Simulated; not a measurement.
The system is TePt.

```
CELL_PARAMETERS angstrom
1.98157 1.14406 6.66103
-1.98157 1.14406 6.66103
0.00000 -2.28812 6.66103
ATOMIC_POSITIONS crystal
Pt 0.12967 0.12967 0.12967
Pt 0.87033 0.87033 0.87033
Te 0.40200 0.40200 0.40200
Te 0.59800 0.59800 0.59800
```

```yaml
Program: an electronic-structure code
Task: relaxation of cell and atoms
Functional: PBE
Potentials_or_basis: built-in PAW
Cutoff: "420 eV (not typed: the program's choice for these potentials)"
k_mesh: 8 × 8 × 8
Occupations: fermi-dirac, width 0.05 eV
Spin: no spin polarisation
Hubbard_terms: Pt d U = 2 eV
```

At the start: volume 22.65 Å³/atom.

Task: How do energy, volume and symmetry change on relaxing?

Result: It ends after 5 steps and the volume is 23.73 Å³/atom (+4.7 %); space group R-3m (No. 166, to 0.05 Å).

The path:
```csv
step,energy change (eV),largest force (eV/Å),volume (Å³)
1,0.0000,0.4004,90.60
2,-0.0544,0.0356,95.43
3,-0.0550,0.0140,94.98
4,-0.0551,0.0028,94.90
5,-0.0562,0.0029,94.90
```

Final structure:
```
Pt Te
1.0
     2.01258    1.16196    6.76383
    -2.01258    1.16196    6.76383
     0.00000   -2.32392    6.76383
Pt Te
2 2
Direct
  0.13036 0.13036 0.13036
  0.86964 0.86964 0.86964
  0.40308 0.40308 0.40308
  0.59692 0.59692 0.59692
```

Caveat: the plane-wave basis is chosen anew once the cell has moved, so the energies of steps on either side of that aren't comparable; U without spin polarisation on a metal has little footing; the U is typed as a test and isn't derived for this compound.

Time and hardware: the PBE+U cell relaxation behind this (4 atoms in its input) needed 88 s (wall time) on 2 threads of Arm Neoverse N1, with a peak memory of 0.65 GiB. Launch command: `dft run input.yaml --threads 2 --pin off --max-ram 5632MiB --backend cpu --events-out ev --progress --plain --runs-dir out`. The host was shared with other jobs. The program was a development build.
